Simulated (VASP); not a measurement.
Set up this calculation in VASP 6.6.1, as the native input.

```yaml
Task: relaxation of cell and atoms
Functional: PBE
Dispersion: D3(BJ)
Potentials_or_basis: VASP PAW PBE potentials, release 64 (Ag, O)
Cutoff: 600 eV
k_mesh: 14 × 14 × 8
Occupations: gaussian, width 0.1 eV
Spin: no spin polarisation
Further_INCAR_settings: ALGO = Normal; EDIFF = 1e-07; IBRION = 2; EDIFFG = -0.005; NSW = 90; ISIF = 3
```

The structure of AgO lies in POSCAR:

```
AgO
1.0
    2.3755907500     -2.1783877000      0.0000000000
    2.3755907500      2.1783877000      0.0000000000
   -0.0628070800      0.0000000000      5.5756648500
Ag O
2 2
Direct
    0.0000000000      0.5000000000      0.5000000000
    0.5000000000      0.0000000000      0.0000000000
    0.0035848100      0.9964151900      0.2500000000
    0.9964151900      0.0035848100      0.7500000000
```

The cell comes from a database or a generator and needn't be the stable form of this composition.

One way to write it, as run:

INCAR

```
PREC = Accurate
ENCUT = 600
EDIFF = 1E-7
ISMEAR = 0
SIGMA = 0.1
LREAL = F
LASPH = T
NELM = 100
ALGO = Normal
ISIF = 3
LWAVE = F
LCHARG = F
GGA = PE
IVDW = 12
IBRION = 2
NSW = 90
EDIFFG = -0.005
```

KPOINTS

```
regular mesh
0
Gamma
  14 14 8
```

Potentials or basis: VASP PAW PBE potentials, release 64 (Ag, O).

Run with:

```bash
$ cat potpaw_PBE.64/Ag/POTCAR potpaw_PBE.64/O/POTCAR > POTCAR
$ mpirun -np 1 vasp_std > vasp.out
```

It gave:

The relaxed volume is 14.63 Å³/atom. The relaxed cell is a = 3.244 Å, b = 3.244 Å, c = 5.559 Å, α = 90.11°, β = 90.11°, γ = 89.89°, the space group after relaxing (to 0.05 Å) is P4_2/mmc (No. 131) and the energy gained by relaxing is 1.1 meV/atom. The ionic steps are 26. The pressure after relaxing is 0.0 GPa and the band gap on the k mesh is none (metal or under the smearing width). The dispersion energy per atom is -0.269 eV.

Caveat: pairwise dispersion overbinds metals, which lowers pressure and volume.

It took 87 min on 1 thread of Intel(R) Xeon(R) 6975P-C (Granite Rapids) (shared host), peak memory 0.69 GiB.
